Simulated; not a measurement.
VRu:

```
Ru V
1.0
     2.99000    0.00000    0.00000
     0.00000    2.99000    0.00000
     0.00000    0.00000    2.99000
Ru V
1 1
Cartesian
  0.0000 0.0000 0.0000
  1.4950 1.4950 1.4950
```

```yaml
Program: an electronic-structure code
Task: single point
Functional: PBEsol
Potentials_or_basis: all-electron LAPW, scalar-relativistic
Cutoff: 280 eV (chosen from the basis error)
Basis_error_allowed: 0.001 eV/atom
k_mesh: 9 × 9 × 9
Occupations: fermi-dirac, width 0.05 eV
Spin: collinear spin, ferromagnetic start
Starting_moments: "[1.0, 2.0] μB"
```

On this cell: pressure -4.7 GPa; largest force zero by symmetry; net moment 0.41 μB per cell; site moments Ru -0.01; V +0.39 μB; band gap on the k mesh none (metal or under the smearing width).

The same run follows on a disturbed copy (atoms moved at random, drawn with an rms of 0.05 Å):

```xyz
2
Lattice="2.9900 0.0000 0.0000 0.0000 2.9900 0.0000 0.0000 0.0000 2.9900" Properties=species:S:1:pos:R:3 pbc="T T T"
Ru    0.0331    0.0349    0.0143
V     1.4607    1.5105    1.5039
```

Problem. What changes?

Solution. The energy (extrapolated to zero smearing) moves by +1.1 meV/atom; pressure -4.7 GPa; largest force 0.040 eV/Å; net moment 0.14 μB per cell; site moments Ru -0.00; V +0.13 μB; band gap on the k mesh none (metal or under the smearing width).

Forces on the atoms (eV/Å):
```
Ru  -0.039 -0.011 -0.003
V    0.039  0.011  0.003
```

Caveats: the starting moments weren't kept (some runs).

The runs don't all hold the same shells in valence.

Of two timed runs behind this (PBEsol single point; inputs of 2 atoms), the shorter needed 17 s of wall time and the longer 4.9 min, on 2 threads of Arm Neoverse V1. Launch command: `dft run input.yaml --threads 2 --pin off --max-ram 6144MiB --backend cpu --events-out ev --progress --plain --runs-dir out`. The hosts were shared with other jobs. The program was a development build.
